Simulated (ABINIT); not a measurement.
Wanted: the native input for an ABINIT 10.8.3 (patched build) run.

```
Task                : equation of state
Functional          : PBEsol
Potentials or basis : PseudoDojo NC SR PBEsol v0.4.1 standard
Cutoff              : 1143 eV
k mesh              : 11 × 11 × 6
Occupations         : fermi-dirac, width 0.05 eV
Spin                : no spin polarisation
```

Zn:

```xyz
2
Lattice="2.6700 0.0000 0.0000 -1.3350 2.3123 0.0000 0.0000 0.0000 4.9660" Properties=species:S:1:pos:R:3 pbc="T T T"
Zn    1.3350    0.7708    3.7245
Zn    0.0000    1.5415    1.2415
```

These files were run (other wordings do the same):

run.abi

```
ndtset 7
scalecart1 3*0.9795861087
scalecart2 3*0.9864848297
scalecart3 3*0.9932883884
scalecart4 3*1.0000000000
scalecart5 3*1.0066227096
scalecart6 3*1.0131594038
scalecart7 3*1.0196128224

pp_dirpath "./"
pseudos "Zn.upf"

acell 2.67 2.67 4.966 Angstrom
rprim
     1.0000000000     0.0000000000     0.0000000000
    -0.5000000000     0.8660254038     0.0000000000
     0.0000000000     0.0000000000     1.0000000000
ntypat 1
znucl 30
natom 2
typat 1 1
xred
     0.6666666667     0.3333333333     0.7500000000
     0.3333333333     0.6666666667     0.2500000000

ecut 42.0

kptopt 1
ngkpt 11 11 6
nshiftk 1
shiftk 0.0 0.0 0.0

ixc -116133

nband 24
occopt 3
tsmear 0.05 eV

nstep 100
tolvrs 1.0e-10

iomode 3
prtwf 0
prtden 0
prteig 0
prtebands 0
```

Potentials or basis: PseudoDojo NC SR PBEsol v0.4.1 standard.

The run is started by

```console
$ mpirun --bind-to none -np 4 abinit run.abi > log 2>&1
```

It gave:

```yaml
Equilibrium_volume: "14.21 Å³/atom (rough: see the caveat)"
Bulk_modulus_at_fixed_shape_and_positions: 93 GPa (rough)
```

Caveat: pressures at fixed basis lie under the slope of the energies; the minimum lies near or beyond the end of the volumes run; the cell was scaled at fixed shape and fractional positions, which overstates the stiffness of a crystal with free parameters, most of all of layers and chains.

It took 3.7 min on 4 MPI ranks on Arm Neoverse V1, on a shared host, peak memory 0.44 GiB a rank.
